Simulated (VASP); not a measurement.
Write the native input for VASP 6.6.1 that does the following.

| Property | Result |
| --- | --- |
| Task | electric field gradients |
| Functional | r2SCAN |
| Potentials or basis | VASP PAW PBE potentials, release 64 (Li_sv, Pb_d, O) |
| Cutoff | 520 eV |
| k mesh | 5 × 5 × 5 |
| Occupations | fermi-dirac, width 0.02 eV |
| Spin | no spin polarisation |
| Dipole correction | no |
| Further INCAR settings | LREAL = Auto; ALGO = Normal; EDIFF = 1e-08; NBANDS = 50 |

Crystal: Li8PbO6.

```xyz
15
Lattice="2.7559 1.5911 5.1943 -2.7559 1.5911 5.1943 0.0000 -3.1823 5.1943" Properties=species:S:1:pos:R:3 pbc="T T T"
Li    0.0000    0.0000    5.3932
Li    1.0669   -1.5064    7.0879
Li    0.7712    1.6771    7.0879
Li   -1.8380   -0.1707    7.0879
Li   -1.0669    1.5064    8.4951
Li   -0.7712   -1.6771    8.4951
Li    0.0000    0.0000   10.1898
Li    1.8380    0.1707    8.4951
Pb    0.0000    0.0000    0.0000
O    -1.8225   -0.0974    9.0797
O    -0.8269   -1.6270    6.5033
O     1.8225    0.0974    6.5033
O     0.9956   -1.5296    9.0797
O     0.8269    1.6270    9.0797
O    -0.9956    1.5296    6.5033
```

The cell comes from a database or a generator and needn't be the stable form of this composition.

The input as run:

POSCAR

```
Li8PbO6
1.0
    2.7559382695      1.5911417018      5.1943278145
   -2.7559382695      1.5911417018      5.1943278145
    0.0000000000     -3.1822834036      5.1943278145
Li Pb O
8 1 6
Direct
    0.3460931000      0.3460931000      0.3460931000
    0.4906150700      0.1035013000      0.7704337700
    0.7704337700      0.4906150700      0.1035013000
    0.1035013000      0.7704337700      0.4906150700
    0.5093849300      0.8964987000      0.2295662300
    0.2295662300      0.5093849300      0.8964987000
    0.6539069000      0.6539069000      0.6539069000
    0.8964987000      0.2295662300      0.5093849300
    0.0000000000      0.0000000000      0.0000000000
    0.2418168700      0.9031094200      0.6030690000
    0.0968905800      0.3969310000      0.7581831300
    0.7581831300      0.0968905800      0.3969310000
    0.6030690000      0.2418168700      0.9031094200
    0.9031094200      0.6030690000      0.2418168700
    0.3969310000      0.7581831300      0.0968905800
```

INCAR.step1

```
  PREC = Accurate
  ENCUT = 520
  ISMEAR = -1
  SIGMA = 0.02
  LREAL = Auto
  LASPH = True
  NELM = 60
  NBANDS = 50
  GGA = PE
  ALGO = Normal
  EDIFF = 1E-4
  LWAVE = True
  LCHARG = False
```

INCAR.step2

```
  PREC = Accurate
  ENCUT = 520
  EDIFF = 1E-8
  ISMEAR = -1
  SIGMA = 0.02
  LREAL = Auto
  LASPH = True
  NELM = 60
  ALGO = Normal
  ISIF = 2
  LWAVE = False
  LCHARG = False
  METAGGA = R2SCAN
  LMIXTAU = True
  LEFG = True
  NBANDS = 50
  ISTART = 1
```

KPOINTS

```
regular mesh
0
Gamma
  5 5 5
```

Potentials or basis: VASP PAW PBE potentials, release 64 (Li_sv, Pb_d, O).

The run is started by

```bash
$ cat potpaw_PBE.64/Li_sv/POTCAR potpaw_PBE.64/Pb_d/POTCAR potpaw_PBE.64/O/POTCAR > POTCAR
$ cp INCAR.step1 INCAR
$ mpirun -np 1 vasp_std > vasp.out
$ cp INCAR.step2 INCAR
$ mpirun -np 1 vasp_std > vasp.out
```

Results of the run:

The largest force is 0.049 eV/Å. The band gap on the k mesh is 3.13 eV, indirect (least direct gap 3.27 eV).

Caveat: the PAW data sets were made with another functional, which shifts forces and pressure a little; spin-orbit coupling is left out, which as a rule narrows the gap of such compounds by several tenths of an eV; an odd mesh through Γ misses points on the zone boundary, where band edges often lie.

It took 12 min on 1 thread of Intel(R) Xeon(R) 6975P-C (Granite Rapids), with other jobs on the host, peak memory 0.39 GiB.
